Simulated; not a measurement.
Below is a relaxed structure of Ti3C2. The cell was found from a structure generator's guess, not taken from experiment.

Computed with an electronic-structure code, DFT PBE, scalar-relativistic, plane waves, PAW. Cutoff 420 eV, Γ-centred mesh, Gaussian smearing, no spin polarisation.

```yaml
crystal:
  lattice:
    - [3.30703, 0.00000, 0.00000]
    - [0.00000, 2.86092, 2.99051]
    - [0.00000, -2.86092, 2.99051]
  atoms:
    - { symbol: Ti, position: [0.50000, 0.09843, 0.70101] }
    - { symbol: Ti, position: [0.50000, 0.70101, 0.09843] }
    - { symbol: Ti, position: [0.00000, 0.23205, 0.23205] }
    - { symbol: C, position: [0.00000, 0.74382, 0.48592] }
    - { symbol: C, position: [0.00000, 0.48592, 0.74382] }
```

Energies over the elements count from the elements' standard structures at the same level, with no fitted energy shifts.

(1) Find its symmetry and describe it.

(2) What is its formation energy per atom?

(3) Is it a metal?

Answers

(1) Amm2 (No. 38). Conventional cell: a = 3.307 Å, b = 5.722 Å, c = 5.981 Å. Ti on a site of symmetry m is surrounded by 1 Ti at 2.27 Å, 4 C at 2.32–2.41 Å, 2 Ti at 2.59 Å and 2 Ti at 2.82 Å; around Ti on a site of symmetry mm2 lie 2 C at 2.24 Å, 2 C at 2.41 Å, 4 Ti at 2.59 Å and 4 Ti at 2.82 Å; around C lie 1 C at 1.48 Å and 6 Ti at 2.24–2.41 Å.

(2) −0.01 eV/atom. The formation energy is too near zero to say whether this cell lies below the elements.

(3) Yes, bands cross the Fermi level on the 12×10×10 mesh.

The last run used a 12×10×10 mesh (in the run's order of axes) for its 5-atom cell and Gaussian smearing of 0.10 eV. The k mesh leaves some 4 meV/atom of noise in the energy of each metallic cell. The reference form of C is held partly by dispersion forces, which this level lacks. A structure relaxed within its symmetry needn't be a true minimum. Another cell of Ti3C2 relaxed alike, in P6_3/mmc (a Materials Project cell), lies 0.69 eV/atom lower, so this cell isn't the stable form at this level.

Wall times, where recorded: PBE single point (2 runs, 5 atoms), 1.6 to 8 s each; PBE cell relaxation (4 runs, 5 to 10 atoms), 7.8 to 94 s each. They ran on one thread of AMD EPYC 9R45 (Zen 5). Launch command: `dft run input.yaml --threads 1 --pin off --max-ram 2560MiB --backend cpu --events-out ev --progress --plain --runs-dir out`. Each time covers all that its run computed. The hosts were shared, so the times are rough. The program was a development build.
